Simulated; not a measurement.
**GdTlSe2 under changes of volume**

One of the cells (29.723 Å³/atom); the others are scaled copies at fixed shape and fractional positions:

```xyz
4
Lattice="2.1078 1.2169 7.7253 -2.1078 1.2169 7.7253 0.0000 -2.4339 7.7253" Properties=species:S:1:pos:R:3 pbc="T T T"
Tl    0.0000    0.0000    0.0000
Gd    0.0000    0.0000   11.5879
Se    0.0000    0.0000    5.4538
Se    0.0000    0.0000   17.7220
```

The cell comes from a database or a generator and needn't be the stable form of this composition.

| Item | Value |
| --- | --- |
| Program | unnamed code |
| Functional | PBE |
| Potentials or basis | built-in PAW |
| Cutoff | 420 eV (not typed: the program's choice for these potentials) |
| k mesh | 7 × 7 × 7 |
| Occupations | fermi-dirac, width 0.05 eV |
| Spin | collinear spin, ferromagnetic start |
| Starting moments | [0.0, 7.0, 0.0, 0.0] μB |

```csv
volume (Å³/atom),energy over the lowest point (meV/atom),pressure (GPa),gap on the mesh (eV),largest force (eV/Å)
27.940,25.66,4.0,0.48,0.328
28.534,?,?,?,?
29.129,4.88,1.7,0.51,0.122
29.723,0.65,0.6,0.52,0.029
30.318,0.00,-0.3,0.53,0.058
30.912,2.58,-1.1,0.53,0.140
31.507,8.06,-1.8,0.53,0.216
```

Task: What does the run at 28.534 Å³/atom give?

Result: Energy over the lowest point 13.07 meV/atom; pressure 2.8 GPa; gap on the mesh 0.50 eV; largest force 0.221 eV/Å.

Worked out: A Birch-Murnaghan fit of order 3 (a polynomial in V^(-2/3)) to the other rows has its minimum at 30.13 Å³/atom with B0 = V·E''(V) = 45 GPa and B' = 4.2 at fixed shape and positions, which overstates the stiffness. It gives 13.08 meV/atom at 28.534 Å³/atom, against the run's 13.07, and -dE/dV = 2.8 GPa, against 2.8. A parabola through the other rows of the gap, of slope 0.754 eV per unit of ln V there, gives 0.50 eV, against the run's 0.50.

Energies are extrapolated to zero smearing.

Caveats: odd divisions of the mesh miss points on the zone boundary, where band edges often lie, so the gap on the mesh can be too wide; spin-orbit coupling is left out, which as a rule narrows the gap of such compounds by several tenths of an eV; a cell with one magnetic atom can't hold antiferromagnetic order, which such compounds often take; without U or exact exchange the f levels are misplaced, which can shift volumes.

A mesh can miss the band edges.

Cost: 7 timed runs behind this (PBE single point; inputs of 4 atoms) took 19 to 26 s of wall time each (median 20 s), on 2 threads of Arm Neoverse V1. Launch command: `dft run input.yaml --threads 2 --pin off --max-ram 5120MiB --backend cpu --events-out ev --progress --plain --runs-dir out`. The hosts were shared, so the times are rough. The program was a development build.
